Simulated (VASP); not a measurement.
Wanted: the native input for a VASP 6.6.1 run.

```
Task                   : relaxation of cell and atoms
Functional             : PBE
Potentials or basis    : VASP PAW PBE potentials, release 64 (Mn_pv)
Cutoff                 : 600 eV
k mesh                 : 21 × 21 × 10
Occupations            : gaussian, width 0.1 eV
Spin                   : no spin polarisation
Dipole correction      : no
Further INCAR settings : ALGO = Fast; EDIFF = 1e-06; IBRION = 2; EDIFFG = -0.005; NSW = 100; ISIF = 3
```

The structure of Mn lies in POSCAR:

```
Mn
1.0
    2.4836457705      0.0000000000      0.0000000000
   -1.2418228852      2.1509003313      0.0000000000
    0.0000000000      0.0000000000      4.0261950000
Mn
2
Direct
    0.6666666700      0.3333333300      0.7500000000
    0.3333333300      0.6666666700      0.2500000000
```

This isn't the form of Mn at room conditions, which is a 58-atom cubic cell.

The input as run:

INCAR

```
SYSTEM = Mn
PREC = Accurate ; ENCUT = 600
EDIFF = 1E-6 ; ISMEAR = 0
SIGMA = 0.1 ; LREAL = .FALSE.
LASPH = .TRUE. ; NELM = 100
ALGO = Fast ; ISIF = 3
LWAVE = .FALSE. ; LCHARG = .FALSE.
GGA = PE ; IBRION = 2
NSW = 100 ; EDIFFG = -0.005
```

KPOINTS

```
Automatic mesh
0
G
  21 21 10
  0 0 0
```

Potentials or basis: VASP PAW PBE potentials, release 64 (Mn_pv).

Launch:

```sh
$ cat potpaw_PBE.64/Mn_pv/POTCAR > POTCAR
$ mpirun -np 1 vasp_std > vasp.out
```

It gave:

```json
{
 "Relaxed volume": "10.70 Å³/atom",
 "Relaxed cell": "a = 2.481 Å, b = 2.481 Å, c = 4.013 Å, α = 90.00°, β = 90.00°, γ = 120.00°",
 "Space group after relaxing (to 0.05 Å)": "P6_3/mmc (No. 194)",
 "Energy gained by relaxing": "0.3 meV/atom",
 "Ionic steps": "9",
 "Pressure after relaxing": "0.0 GPa",
 "Band gap on the k mesh": "none (metal or under the smearing width)"
}
```

Caveat: the run has no spin polarisation.

It took 4 min on 1 thread of Intel(R) Xeon(R) Platinum 8488C (Sapphire Rapids) (shared host), peak memory 0.23 GiB.
